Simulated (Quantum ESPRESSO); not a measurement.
# MoW (Cmmm) in Quantum ESPRESSO: further runs

The runs below take MoW through band structure, single point, equation of state, with PBEsol, LDA.

Everything below comes from runs of Quantum ESPRESSO 7.5. Logs are shortened: lines on timing, memory, paths and dates and some standing lists are left out, and cuts for length are marked.

### Step 1. The structure

The structure is orthorhombic, space group Cmmm (No. 65). The conventional cell has a = 3.159 Å, b = 4.469 Å, c = 4.487 Å, α = 90.00°, β = 90.00°, γ = 90.00°. W (site symmetry mmm) has 4 W at 2.74 Å and 4 Mo at 2.74 Å as nearest neighbours. Mo (site symmetry mmm) has 4 Mo at 2.74 Å and 4 W at 2.74 Å as nearest neighbours.

The cell comes from a database or a generator and needn't be the stable form of this composition.

### Step 2. Band structure, PBEsol

Input file pw.in:

```
&CONTROL
  calculation = 'scf'
  prefix = 'pwscf'
  outdir = './tmp'
  pseudo_dir = './pseudo'
  tprnfor = .true.
  tstress = .true.
  disk_io = 'low'
/
&SYSTEM
  ibrav = 0
  celldm(1) = 8
  nat = 2
  ntyp = 2
  ecutwfc = 56
  ecutrho = 448
  nbnd = 21
  occupations = 'smearing'
  smearing = 'fd'
  degauss = 0.00367493
/
&ELECTRONS
  conv_thr = 4d-10
  electron_maxstep = 120
  mixing_beta = 0.5
/
ATOMIC_SPECIES
W    183.8400 w_pbesol_v1.2.uspp.F.UPF
Mo    95.9500 mo_pbesol_v1.uspp.F.UPF
CELL_PARAMETERS alat
  0.3730514720449  -0.5277767409398   0.0000000000000
  0.3730514720449   0.5277767409398   0.0000000000000
  0.0000000000000   0.0000000000000   1.0598042459973
ATOMIC_POSITIONS crystal
W      0.5000000000    0.5000000000    0.5000000000
Mo     0.0000000000    0.0000000000    0.0000000000
K_POINTS automatic
10 10 6 0 0 0
```

Input file bands.in:

```
&CONTROL
  calculation = 'bands'
  prefix = 'pwscf'
  outdir = './tmp'
  pseudo_dir = './pseudo'
  disk_io = 'low'
  verbosity = 'high'
/
&SYSTEM
  ibrav = 0
  celldm(1) = 8
  nat = 2
  ntyp = 2
  ecutwfc = 56
  ecutrho = 448
  nbnd = 21
  occupations = 'smearing'
  smearing = 'fd'
  degauss = 0.00367493
/
&ELECTRONS
  conv_thr = 1d-08
  electron_maxstep = 120
  mixing_beta = 0.5
  diago_full_acc = .true.
  startingwfc = 'random'
/
ATOMIC_SPECIES
W    183.8400 w_pbesol_v1.2.uspp.F.UPF
Mo    95.9500 mo_pbesol_v1.uspp.F.UPF
CELL_PARAMETERS alat
  0.3730514720449  -0.5277767409398   0.0000000000000
  0.3730514720449   0.5277767409398   0.0000000000000
  0.0000000000000   0.0000000000000   1.0598042459973
ATOMIC_POSITIONS crystal
W      0.5000000000    0.5000000000    0.5000000000
Mo     0.0000000000    0.0000000000    0.0000000000
K_POINTS crystal
60
 0.0000000000  0.0000000000  0.0000000000 1
 0.0535577424  0.0535577424  0.0000000000 1
 0.1071154848  0.1071154848  0.0000000000 1
 0.1606732272  0.1606732272  0.0000000000 1
 0.2142309696  0.2142309696  0.0000000000 1
 0.2677887120  0.2677887120  0.0000000000 1
 0.3213464543  0.3213464543  0.0000000000 1
 0.3749041967  0.3749041967  0.0000000000 1
 0.2811781476  0.4061781476  0.0000000000 1
 0.1874520984  0.4374520984  0.0000000000 1
 0.0937260492  0.4687260492  0.0000000000 1
 0.0000000000  0.5000000000  0.0000000000 1
 0.0000000000  0.5000000000  0.1666666667 1
 0.0000000000  0.5000000000  0.3333333333 1
 0.0000000000  0.5000000000  0.5000000000 1
 0.0937260492  0.4687260492  0.5000000000 1
 0.1874520984  0.4374520984  0.5000000000 1
 0.2811781476  0.4061781476  0.5000000000 1
 0.3749041967  0.3749041967  0.5000000000 1
 0.3213464543  0.3213464543  0.5000000000 1
 0.2677887120  0.2677887120  0.5000000000 1
 0.2142309696  0.2142309696  0.5000000000 1
 0.1606732272  0.1606732272  0.5000000000 1
 0.1071154848  0.1071154848  0.5000000000 1
 0.0535577424  0.0535577424  0.5000000000 1
 0.0000000000  0.0000000000  0.5000000000 1
 0.0000000000  0.0000000000  0.3333333333 1
 0.0000000000  0.0000000000  0.1666666667 1
 0.0000000000  0.0000000000  0.0000000000 1
-0.0625000000  0.0625000000  0.0000000000 1
-0.1250000000  0.1250000000  0.0000000000 1
-0.1875000000  0.1875000000  0.0000000000 1
-0.2500000000  0.2500000000  0.0000000000 1
-0.3125000000  0.3125000000  0.0000000000 1
-0.3750000000  0.3750000000  0.0000000000 1
-0.4375000000  0.4375000000  0.0000000000 1
-0.5000000000  0.5000000000  0.0000000000 1
-0.4374520984  0.5625479016  0.0000000000 1
-0.3749041967  0.6250958033  0.0000000000 1
-0.3749041967  0.6250958033  0.1250000000 1
-0.3749041967  0.6250958033  0.2500000000 1
-0.3749041967  0.6250958033  0.3750000000 1
-0.3749041967  0.6250958033  0.5000000000 1
-0.4374520984  0.5625479016  0.5000000000 1
-0.5000000000  0.5000000000  0.5000000000 1
-0.5000000000  0.5000000000  0.3750000000 1
-0.5000000000  0.5000000000  0.2500000000 1
-0.5000000000  0.5000000000  0.1250000000 1
-0.5000000000  0.5000000000  0.0000000000 1
 0.0000000000  0.0000000000  0.5000000000 1
-0.0500000000  0.0500000000  0.5000000000 1
-0.1000000000  0.1000000000  0.5000000000 1
-0.1500000000  0.1500000000  0.5000000000 1
-0.2000000000  0.2000000000  0.5000000000 1
-0.2500000000  0.2500000000  0.5000000000 1
-0.3000000000  0.3000000000  0.5000000000 1
-0.3500000000  0.3500000000  0.5000000000 1
-0.4000000000  0.4000000000  0.5000000000 1
-0.4500000000  0.4500000000  0.5000000000 1
-0.5000000000  0.5000000000  0.5000000000 1
```

Potentials or basis: GBRV 1.5 PBEsol.

The run is started by

```
OMP_NUM_THREADS=1 mpirun -n 2 pw.x -nk 2 -in pw.in > pw.out
OMP_NUM_THREADS=1 mpirun -n 2 pw.x -nk 2 -in bands.in > bands.out
```

pw.out:

```text
This program is part of the open-source Quantum ESPRESSO suite
     for quantum simulation of materials; please cite
         "P. Giannozzi et al., J. Phys.:Condens. Matter 21 395502 (2009);
         "P. Giannozzi et al., J. Phys.:Condens. Matter 29 465901 (2017);
         "P. Giannozzi et al., J. Chem. Phys. 152 154105 (2020);
     in publications or presentations arising from this work. More details at

     Message from routine setup:
     using ibrav=0 with symmetry is DISCOURAGED, use correct ibrav instead

     K-points division:     npool     =       2
     Subspace diagonalization in iterative solution of the eigenvalue problem:
     a serial algorithm will be used

     G-vector sticks info
     --------------------
     sticks:   dense  smooth     PW     G-vecs:    dense   smooth      PW
     Sum         905     451    151                34249    12111    2305

     Using Slab Decomposition

     bravais-lattice index     =            0
     lattice parameter (alat)  =       8.0000  a.u.
     unit-cell volume          =     213.6705 (a.u.)^3
     number of atoms/cell      =            2
     number of atomic types    =            2
     number of electrons       =        28.00
     number of Kohn-Sham states=           21
     kinetic-energy cutoff     =      56.0000  Ry
     charge density cutoff     =     448.0000  Ry
     scf convergence threshold =      4.0E-10
     mixing beta               =       0.5000
     number of iterations used =            8  plain     mixing
     Exchange-correlation= SLA  PW   PSX  PSC
                           (   1   4  10   8   0   0   0)

     celldm(1)=   8.000000  celldm(2)=   0.000000  celldm(3)=   0.000000
     celldm(4)=   0.000000  celldm(5)=   0.000000  celldm(6)=   0.000000

     crystal axes: (cart. coord. in units of alat)
               a(1) = (   0.373051  -0.527777   0.000000 )
               a(2) = (   0.373051   0.527777   0.000000 )
               a(3) = (   0.000000   0.000000   1.059804 )

     reciprocal axes: (cart. coord. in units 2 pi/alat)
               b(1) = (  1.340298 -0.947370  0.000000 )
               b(2) = (  1.340298  0.947370 -0.000000 )
               b(3) = ( -0.000000  0.000000  0.943570 )

     PseudoPot. # 1 for W  read from file:
     w_pbesol_v1.2.uspp.F.UPF
     Pseudo is Ultrasoft + core correction, Zval = 14.0
     Generated by new atomic code, or converted to UPF format
     Using radial grid of  923 points,  8 beta functions with:
                l(1) =   0
                l(2) =   0
                l(3) =   0
                l(4) =   1
                l(5) =   1
                l(6) =   2
                l(7) =   2
                l(8) =   3
     Q(r) pseudized with  6 coefficients,  rinner =    1.350   1.350   1.350
                                                       1.350   1.350   1.350
                                                       1.350

     PseudoPot. # 2 for Mo read from file:
     mo_pbesol_v1.uspp.F.UPF
     Pseudo is Ultrasoft + core correction, Zval = 14.0
     Generated by new atomic code, or converted to UPF format
     Using radial grid of  889 points,  6 beta functions with:
                l(1) =   0
                l(2) =   0
                l(3) =   1
                l(4) =   1
                l(5) =   2
                l(6) =   2
     Q(r) pseudized with  6 coefficients,  rinner =    1.000   1.000   1.000
                                                       1.000   1.000

     atomic species   valence    mass     pseudopotential
     W                14.00   183.84000     W ( 1.00)
     Mo               14.00    95.95000     Mo( 1.00)

      8 Sym. Ops., with inversion, found

   Cartesian axes

     site n.     atom                  positions (alat units)
         1        W      tau(   1) = (   0.3730515   0.0000000   0.5299021  )
         2        Mo     tau(   2) = (   0.0000000   0.0000000   0.0000000  )

     number of k points=   124  Fermi-Dirac smearing, width (Ry)=  0.0037

[... 12 lines left out ...]

     Self-consistent Calculation

     iteration #  1     ecut=    56.00 Ry     beta= 0.50
     Davidson diagonalization with overlap
     ethr =  1.00E-02,  avg # of iterations =  2.4

     Threshold (ethr) on eigenvalues was too large:
     Diagonalizing with lowered threshold

     Davidson diagonalization with overlap
     ethr =  4.27E-04,  avg # of iterations =  1.5

     negative rho (up, down):  6.417E-02 0.000E+00

     total energy              =    -298.35950207 Ry
     estimated scf accuracy    <       0.12514039 Ry

     iteration #  2     ecut=    56.00 Ry     beta= 0.50
     Davidson diagonalization with overlap
     ethr =  4.47E-04,  avg # of iterations =  2.1

     negative rho (up, down):  6.506E-02 0.000E+00

     total energy              =    -298.34113781 Ry
     estimated scf accuracy    <       0.19792763 Ry

     iteration #  3     ecut=    56.00 Ry     beta= 0.50
     Davidson diagonalization with overlap
     ethr =  4.47E-04,  avg # of iterations =  1.9

     negative rho (up, down):  6.617E-02 0.000E+00

     total energy              =    -298.37641676 Ry
     estimated scf accuracy    <       0.09463752 Ry

     iteration #  4     ecut=    56.00 Ry     beta= 0.50
     Davidson diagonalization with overlap
     ethr =  3.38E-04,  avg # of iterations =  1.0

     negative rho (up, down):  6.716E-02 0.000E+00

     total energy              =    -298.38621166 Ry
     estimated scf accuracy    <       0.00052215 Ry

     iteration #  5     ecut=    56.00 Ry     beta= 0.50
     Davidson diagonalization with overlap
     c_bands:  1 eigenvalues not converged
     ethr =  1.86E-06,  avg # of iterations =  3.5

     negative rho (up, down):  6.710E-02 0.000E+00

     total energy              =    -298.38627546 Ry
     estimated scf accuracy    <       0.00004166 Ry

     iteration #  6     ecut=    56.00 Ry     beta= 0.50
     Davidson diagonalization with overlap
     ethr =  1.49E-07,  avg # of iterations =  2.0

     negative rho (up, down):  6.707E-02 0.000E+00

     total energy              =    -298.38628350 Ry
     estimated scf accuracy    <       0.00000045 Ry

     iteration #  7     ecut=    56.00 Ry     beta= 0.50
     Davidson diagonalization with overlap
     ethr =  1.61E-09,  avg # of iterations =  4.4

     negative rho (up, down):  6.700E-02 0.000E+00

     total energy              =    -298.38628369 Ry
     estimated scf accuracy    <       0.00000006 Ry

     iteration #  8     ecut=    56.00 Ry     beta= 0.50
     Davidson diagonalization with overlap
     ethr =  2.32E-10,  avg # of iterations =  2.0

     negative rho (up, down):  6.700E-02 0.000E+00

     total energy              =    -298.38628370 Ry
     estimated scf accuracy    <          4.1E-09 Ry

     iteration #  9     ecut=    56.00 Ry     beta= 0.50
     Davidson diagonalization with overlap
     ethr =  1.47E-11,  avg # of iterations =  3.3

     negative rho (up, down):  6.700E-02 0.000E+00

     total energy              =    -298.38628370 Ry
     estimated scf accuracy    <          5.5E-10 Ry

     iteration # 10     ecut=    56.00 Ry     beta= 0.50
     Davidson diagonalization with overlap
     ethr =  1.95E-12,  avg # of iterations =  2.1

     negative rho (up, down):  6.700E-02 0.000E+00

     End of self-consistent calculation

     Number of k-points >= 100: set verbosity='high' to print the bands.

     the Fermi energy is    21.7686 ev

!    total energy              =    -298.38628370 Ry
     estimated scf accuracy    <          1.3E-10 Ry
     smearing contrib. (-TS)   =      -0.00083809 Ry
     internal energy E=F+TS    =    -298.38544560 Ry

     The total energy is F=E-TS. E is the sum of the following terms:
     one-electron contribution =     -32.97674714 Ry
     hartree contribution      =      33.43992270 Ry
     xc contribution           =     -60.22486513 Ry
     ewald contribution        =    -238.62375603 Ry

     convergence has been achieved in  10 iterations

     negative rho (up, down):  6.700E-02 0.000E+00

     Forces acting on atoms (cartesian axes, Ry/au):

     atom    1 type  1   force =     0.00000000    0.00000000    0.00000000
     atom    2 type  2   force =     0.00000000    0.00000000    0.00000000

     Total force =     0.000000     Total SCF correction =     0.000000

     Computing stress (Cartesian axis) and pressure

     negative rho (up, down):  6.700E-02 0.000E+00
          total   stress  (Ry/bohr**3)                   (kbar)     P=      -57.51
  -0.00032491   0.00000000   0.00000000          -47.80        0.00        0.00
   0.00000000  -0.00039235   0.00000000            0.00      -57.72        0.00
   0.00000000   0.00000000  -0.00045554            0.00        0.00      -67.01

=------------------------------------------------------------------------------=
   JOB DONE.
=------------------------------------------------------------------------------=
```

Wall time 48 s (2 MPI ranks of Arm Neoverse V2, shared host); peak memory 0.4 GiB.

What came out:

* Free energy: -4059.7522 eV
* Pressure: -5.8 GPa
* Band gap on the k mesh: none (metal or under the smearing width)

Stress tensor (GPa, compression positive):
```
-4.78  0.00  0.00
 0.00 -5.77  0.00
 0.00  0.00 -6.70
```

Levels at the corners of the path, in eV from the Fermi level:
| point | band 10 | band 11 | band 12 | band 13 | band 14 | band 15 | band 16 | band 17 | band 18 | band 19 |
| --- | --- | --- | --- | --- | --- | --- | --- | --- | --- | --- |
| Γ | -5.67 | -3.50 | -1.37 | -1.36 | -1.29 | 1.04 | 1.55 | 1.72 | 2.18 | 2.87 |
| X | -4.64 | -4.49 | -3.48 | -0.85 | 1.71 | 1.71 | 2.18 | 2.66 | 3.33 | 5.53 |
| S | -4.12 | -3.18 | -3.11 | -2.09 | -1.92 | 1.18 | 1.89 | 2.35 | 3.13 | 5.87 |
| R | -5.54 | -3.53 | -3.49 | 0.91 | 1.26 | 1.57 | 1.91 | 2.58 | 2.97 | 4.97 |
| A | -3.37 | -3.27 | -3.27 | -3.25 | -2.97 | 2.30 | 2.34 | 2.62 | 2.71 | 8.54 |
| Z | -5.50 | -2.56 | -2.54 | -1.85 | -1.71 | 0.94 | 1.02 | 1.62 | 1.64 | 1.69 |
| Γ | -5.67 | -3.50 | -1.37 | -1.36 | -1.29 | 1.04 | 1.55 | 1.72 | 2.18 | 2.87 |
| Y | -5.65 | -5.59 | -3.46 | 1.09 | 1.78 | 2.58 | 4.14 | 4.45 | 4.49 | 5.81 |
| X1 | -4.64 | -4.49 | -3.48 | -0.85 | 1.71 | 1.71 | 2.18 | 2.66 | 3.33 | 5.53 |
| A1 | -3.37 | -3.27 | -3.27 | -3.25 | -2.97 | 2.30 | 2.34 | 2.62 | 2.71 | 8.54 |
| T | -4.49 | -3.57 | -3.50 | -0.91 | -0.57 | 0.12 | 0.24 | 4.24 | 5.68 | 6.81 |
| Y | -5.65 | -5.59 | -3.46 | 1.09 | 1.78 | 2.58 | 4.14 | 4.45 | 4.49 | 5.81 |
| Z | -5.50 | -2.56 | -2.54 | -1.85 | -1.71 | 0.94 | 1.02 | 1.62 | 1.64 | 1.69 |
| T | -4.49 | -3.57 | -3.50 | -0.91 | -0.57 | 0.12 | 0.24 | 4.24 | 5.68 | 6.81 |

Caveat: spin-orbit coupling is left out, which moves the levels of the heavy elements.

### Step 3. Single point, LDA, 14.88 Å³/atom

Input file pw.in:

```
&CONTROL
  calculation = 'scf'
  prefix = 'pwscf'
  outdir = './tmp'
  pseudo_dir = './pseudo'
  tprnfor = .true.
  tstress = .true.
  disk_io = 'nowf'
/
&SYSTEM
  ibrav = 0
  nat = 2
  ntyp = 2
  ecutwfc = 56
  ecutrho = 448
  nbnd = 21
  occupations = 'smearing'
  smearing = 'fd'
  degauss = 0.00367493
/
&ELECTRONS
  conv_thr = 4d-10
  electron_maxstep = 120
  mixing_beta = 0.5
/
ATOMIC_SPECIES
W    183.8400 w_lda_v1.2.uspp.F.UPF
Mo    95.9500 mo_lda_v1.uspp.F.UPF
CELL_PARAMETERS angstrom
   1.5470433947   -2.1886886452    0.0000000000
   1.5470433947    2.1886886452    0.0000000000
   0.0000000000    0.0000000000    4.3950051970
ATOMIC_POSITIONS crystal
W      0.5000000000    0.5000000000    0.5000000000
Mo     0.0000000000    0.0000000000    0.0000000000
K_POINTS automatic
10 10 6 0 0 0
```

Potentials or basis: GBRV 1.5 LDA.

The run is started by

```
OMP_NUM_THREADS=1 mpirun -n 2 pw.x -nk 2 -in pw.in > pw.out
```

Run time: 26 s. Hardware: 2 MPI ranks of Arm Neoverse V2, shared host; peak memory 0.38 GiB.

Results (log left out):

| Item | Value |
| --- | --- |
| Free energy | -4064.4839 eV |
| Pressure | 8.3 GPa |
| Band gap on the k mesh | none (metal or under the smearing width) |

### Step 4. Single point, LDA, 15.20 Å³/atom

Edit pw.in of step 3 so:

```diff
@@ -29,5 +29,5 @@
 CELL_PARAMETERS angstrom
-   1.5470433947   -2.1886886452    0.0000000000
-   1.5470433947    2.1886886452    0.0000000000
-   0.0000000000    0.0000000000    4.3950051970
+   1.5579384254   -2.2041024533    0.0000000000
+   1.5579384254    2.2041024533    0.0000000000
+   0.0000000000    0.0000000000    4.4259569576
 ATOMIC_POSITIONS crystal
```

The run is started by

```
OMP_NUM_THREADS=1 mpirun -n 2 pw.x -nk 2 -in pw.in > pw.out
```

It took 25 s on 2 MPI ranks of Arm Neoverse V2, shared host; peak memory 0.38 GiB.

Results (log left out):

| Property | Result |
| --- | --- |
| Free energy | -4064.5028 eV |
| Pressure | 1.3 GPa |
| Band gap on the k mesh | none (metal or under the smearing width) |

(Part 1 of 2 ends here.)
